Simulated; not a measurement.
This script for an all-electron equation of state of SbAs, space group R-3m with the Python package of the program (0.2.0) holds a mistake.

`run_eos_lapw.py`:
```python
# -*- coding: utf-8 -*-
'''E(V) of SbAs on LAPW.'''

import warnings

import dft as az
from ase.eos import EquationOfState
from ase.units import GPa
import numpy as np

vectors0 = np.array([
    [2.01275, 1.162062, 3.612333],
    [-2.01275, 1.162062, 3.612333],
    [0.0, -2.324124, 3.612333],
])
sites = [
    ('Sb', (0.5, 0.5, 0.5)),
    ('As', (0.0, 0.0, 0.0)),
]


def on_lattice(cell):
    crystal = az.Crystal(lattice=az.Lattice.of(cell))
    for symbol, position in sites:
        crystal = crystal.atom(symbol, position)
    return crystal

warnings.simplefilter('ignore', az.DeckWarning)

volumes, energies = [], []
for scale in np.linspace(0.94, 1.06, 7):
    cell = vectors0 * scale ** (1 / 3)
    setup = (
        on_lattice(cell).calculation()
        .occupations(az.OccupationsMethod.FIXED)  # whole-number filling, right only where there is a gap
        .functional(az.Functional.PBE)
        .kpoints(6, 6, 6)  # the mesh must be finer for metals
        .pseudopotentials('all_electron', lapw=True, basis_error=0.0005)
    )
    summary = setup.run(threads=1).report
    volumes.append(abs(np.linalg.det(cell)) / len(sites))
    energies.append(summary['free_energy_ev'] / len(sites))
    print(f'{scale:.3f} {volumes[-1]:9.4f} A^3/atom {energies[-1]:16.5f} eV/atom  (estimated basis error {1000 * summary["lapw_basis_errors"]["total_ev_per_atom"]:.2f} meV/atom)')
v0, e0, bulk = EquationOfState(volumes, energies, eos='birchmurnaghan').fit()
print(f'V0 = {v0:.4f} A^3/atom, B0 = {bulk / GPa:.1f} GPa')
```

```console
$ python run_eos_lapw.py
RunWarning: iter 1: σ=0 fill of 23 bands saw a band overlap (occupied 13.7245 eV > unoccupied 13.1758 eV) — on an unconverged iterate often a transient of an unconverged empty band; one that stands [...]
RunWarning: a fill by count may have filled part of one level: at k-index 31 the highest filled band, 13.573817 eV, and the lowest empty band, 13.573817 eV, stand 7.816e-14 eV apart, within the [...]
RunWarning: the bands overlap at the fill by count (23 filled at each k-point of a channel): the highest filled level, 13.763000 eV at k-index 14, stands 0.6811 eV over the lowest empty one, [...]
0.940   23.8263 A^3/atom    -118945.94350 eV/atom  (estimated basis error 0.17 meV/atom)
0.960   24.3332 A^3/atom    -118945.95425 eV/atom  (estimated basis error 0.17 meV/atom)
0.980   24.8402 A^3/atom    -118945.95979 eV/atom  (estimated basis error 0.17 meV/atom)
1.000   25.3471 A^3/atom    -118945.96068 eV/atom  (estimated basis error 0.18 meV/atom)
1.020   25.8540 A^3/atom    -118945.95739 eV/atom  (estimated basis error 0.17 meV/atom)
1.040   26.3610 A^3/atom    -118945.95037 eV/atom  (estimated basis error 0.17 meV/atom)
1.060   26.8679 A^3/atom    -118945.94001 eV/atom  (estimated basis error 0.17 meV/atom)
V0 = 25.1947 A^3/atom, B0 = 67.7 GPa
```
(Warnings from the package without file and line, shortened, repeats left out.)

The script ran to its end, but the result can't be trusted. Why?

The fault: fixed occupations, though the bands overlap at this level of theory. Mended:

```diff
--- before
+++ after
@@ -34,3 +34,3 @@
         on_lattice(cell).calculation()
-        .occupations(az.OccupationsMethod.FIXED)  # whole-number filling, right only where there is a gap
+        .occupations('fermi_dirac', width=0.05)  # smearing steadies the SCF of a metal
         .functional(az.Functional.PBE)
```

With that change:

`python run_eos_lapw.py` gives:
```text
0.940   23.8263 A^3/atom    -118945.97328 eV/atom  (estimated basis error 0.17 meV/atom)
0.960   24.3332 A^3/atom    -118945.98137 eV/atom  (estimated basis error 0.17 meV/atom)
0.980   24.8402 A^3/atom    -118945.98457 eV/atom  (estimated basis error 0.17 meV/atom)
1.000   25.3471 A^3/atom    -118945.98335 eV/atom  (estimated basis error 0.18 meV/atom)
1.020   25.8540 A^3/atom    -118945.97817 eV/atom  (estimated basis error 0.18 meV/atom)
1.040   26.3610 A^3/atom    -118945.96947 eV/atom  (estimated basis error 0.18 meV/atom)
1.060   26.8679 A^3/atom    -118945.95765 eV/atom  (estimated basis error 0.18 meV/atom)
V0 = 24.9452 A^3/atom, B0 = 66.9 GPa
```

All-electron totals depend on functional, relativistic treatment and basis; only differences at equal settings carry meaning. Shape and fractional positions are held along the curve, so the bulk modulus is an upper value where they are free to relax. The mesh is modest for a metal, so energies can be off by several to tens of meV an atom and pressures by half a GPa or more; differences at equal mesh fare better. The starting cell is as deposited in a crystallographic database; the results hold for this polymorph, which needn't be the stable one. Hardware and time: 59 s on 1 thread of Arm Neoverse V1, with other jobs on the host, peak memory 0.41 GiB.
